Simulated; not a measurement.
Crystal: NiO2.

```
CELL_PARAMETERS angstrom
2.43770 -1.40705 0.00000
2.43770 1.40705 0.00000
-1.60732 0.00000 4.52531
ATOMIC_POSITIONS crystal
Ni 0.00000 0.00000 0.00000
O 0.26200 0.26200 0.76900
O 0.73800 0.73800 0.23100
```

Base run:

* Program: an electronic-structure code
* Functional: PBEsol
* Potentials or basis: built-in PAW
* Cutoff: 420 eV (not typed: the program's choice for these potentials)
* k mesh: 11 × 11 × 6
* Occupations: fermi-dirac, width 0.05 eV
* Spin: collinear spin, ferromagnetic start
* Starting moments: [1.0, 0.0, 0.0] μB
* Hubbard terms: Ni d U = 6 eV

Its results: band gap on the k mesh 0.30 eV, indirect (least direct gap 0.74 eV); pressure -14.5 GPa; net moment 0.00 μB per cell; site moments Ni +0.43; O -0.20 μB; largest force 1.817 eV/Å.

Problem. The run is repeated on the same cell with these changes: hubbard terms from Ni d U = 6 eV to Ni d U = 8 eV. What comes out?

Solution. Band gap on the k mesh none (metal or under the smearing width); pressure -3.8 GPa; net moment 0.00 μB per cell; site moments Ni +1.05; O -0.49 μB; largest force 1.099 eV/Å.

Caveats: the magnetic or orbital state may not be the lowest; the PAW data sets come from PBE, with cores solved anew for the run's functional, which leaves a small shift of forces and pressure; forces of over 1 eV/Å show positions far from the minimum, so gaps and moduli don't describe the material at rest; the starting moments weren't kept.

Timing: of two timed runs behind this (PBEsol+U band structure; inputs of 3 atoms), the shorter took 53 s of wall time and the longer 5.7 min, on 2 threads of AMD EPYC (Zen 3). Launch command: `dft run input.yaml --threads 2 --pin off --max-ram 5632MiB --backend cpu --events-out ev --progress --plain --runs-dir out`. The hosts were shared, and the program was a development build.
